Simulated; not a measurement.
Sc2S3O12: ³³S NMR of the central transition

Cell: a Materials Project structure (computed, not necessarily an observed phase), atoms as given.

```cif
data_Sc2S3O12
_symmetry_space_group_name_H-M 'R-3c:H'
_symmetry_Int_Tables_number 167
_cell_length_a 8.7784
_cell_length_b 8.7784
_cell_length_c 22.6614
_cell_angle_alpha 90.000
_cell_angle_beta 90.000
_cell_angle_gamma 120.000
loop_
_atom_site_label
_atom_site_type_symbol
_atom_site_symmetry_multiplicity
_atom_site_Wyckoff_symbol
_atom_site_fract_x
_atom_site_fract_y
_atom_site_fract_z
Sc Sc 12 c 0.0000 0.0000 0.1441
S S 18 e 0.6199 0.6667 0.4167
O11 O 36 f 0.6965 0.1569 0.5312
O21 O 36 f 0.6384 0.5115 0.4253
```

One atom of each set is listed; the run and its k-mesh use a cell of 34 atoms with edges of 9.10, 9.10, 9.10 Å.

All values are calculated (DFT, r2SCAN, plane waves and PAW, scalar-relativistic, 500 eV cutoff, Γ-centred 3×3×3 k-points, Fermi–Dirac smearing 0.02 eV), not measured.

³³S has I = 3/2 and Q = -69.40 mb (Pyykkö 2018); at 28.2 T its Larmor frequency is ν₀ = 92.3 MHz. Only the quadrupole interaction is simulated: positions count from each site's isotropic chemical shift, and J coupling is left out, as are shift anisotropy and dipolar coupling, which fast spinning averages.

Q: What does the ³³S spectrum (fast magic-angle spinning) show for each site?

A: 

```tsv
site	first shell	C_Q (MHz)	η	P_Q (MHz)	δ_QIS (ppm)	breadth (kHz)
S	4 O at 1.46–1.47 Å	-1.46	0.19	1.47	-6.36	1.32
```

δ_QIS = −(ν_Q²/30ν₀²)[I(I+1) − 3/4](1 + η²/3) × 10⁶ ppm with ν_Q = 3|C_Q|/[2I(2I−1)]; it falls as 1/B₀² in ppm, and the breadth as 1/B₀ in kHz.

The largest force is 0.4 eV/Å, so the atoms aren't at the calculated equilibrium and relaxing them would move these values.

The run took 1.9 min of wall time (1.9 min of CPU time) and 2.4 GiB at its peak, on 1 thread of Arm Neoverse V2 (aarch64; 8 cores open to the job, memory cap 2.5 GiB, no GPU), a shared host with a load of 0.7 a core.
